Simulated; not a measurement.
Level of theory: DFT PBE, scalar-relativistic, plane waves, PAW. All cells share a 420 eV cutoff and Γ-centred k meshes spaced at most about 0.3 Å⁻¹ (2π included). No spin polarisation.

Each guess is relaxed in cell and atoms at zero pressure, on a coarse mesh first where it starts far from rest and then on a converged one. The steps can't lower the symmetry of the start, but it can rise. Energies are static (0 K, no zero-point motion).

Two unrelaxed guesses for ScI3:

A.

```xyz
4
Lattice="-2.8638 2.8638 4.5888 2.8638 -2.8638 4.5888 2.8638 2.8638 -4.5888" Properties=species:S:1:pos:R:3 pbc="T T T"
Sc    0.0000    0.0000    0.0000
I     0.0000    2.8638    2.2944
I     2.8638    0.0000    2.2944
I     0.0000    0.0000    4.5888
```

B.

```xyz
4
Lattice="5.0157 0.0000 0.0000 0.0000 5.0157 0.0000 0.0000 0.0000 7.7818" Properties=species:S:1:pos:R:3 pbc="T T T"
Sc    0.0000    0.0000    0.0000
I     2.5079    0.0000    0.0000
I     0.0000    2.5079    0.0000
I     0.0000    0.0000    3.8909
```

Problem. Which guess leads to the lower structure, and by how much?

Solution. B ends lower, by 0.72 eV/atom. A: I4/mmm at 37.6 Å³/atom → Fm-3m (BiF3 (D0_3) type) at 30.9 Å³/atom; B: P4/mmm at 48.9 Å³/atom → Pm-3m (ReO3 type) at 48.0 Å³/atom. Counting I atoms around Sc (those within 1.25 times the shortest such distance or 1.15 times the sum of covalent radii, 1.27 where that leaves under three; a plus sign parts nearer from farther groups), the end of A has Sc 8+6 and the end of B has Sc 6. End of A. Conventional cell: a = 7.906 Å. Around Sc lie 8 I at 3.42 Å and 6 I at 3.95 Å; around I on a site of symmetry -43m lie 4 I at 3.42 Å, 4 Sc at 3.42 Å and 6 I at 3.95 Å; I on a site of symmetry m-3m has 8 I at 3.42 Å and 6 Sc at 3.95 Å. End of B. Conventional cell: a = 5.768 Å. Around Sc lie 6 I at 2.88 Å; around I lie 2 Sc at 2.88 Å.

Cells without such a test can be saddle points. Shaken at random and relaxed again, the end of B falls into a cell with space group P4mm (No. 99), 9 meV/atom lower, so it is a saddle point or a shallow minimum. Neither end is the lowest form computed: that has space group P6_3/mmc (No. 194), is reached from a Materials Project cell and lies 124 meV/atom below the better end. Spin–orbit coupling, which can matter for I, is left out. Some candidate types were left out of the draw beforehand, so a known form may be missing.
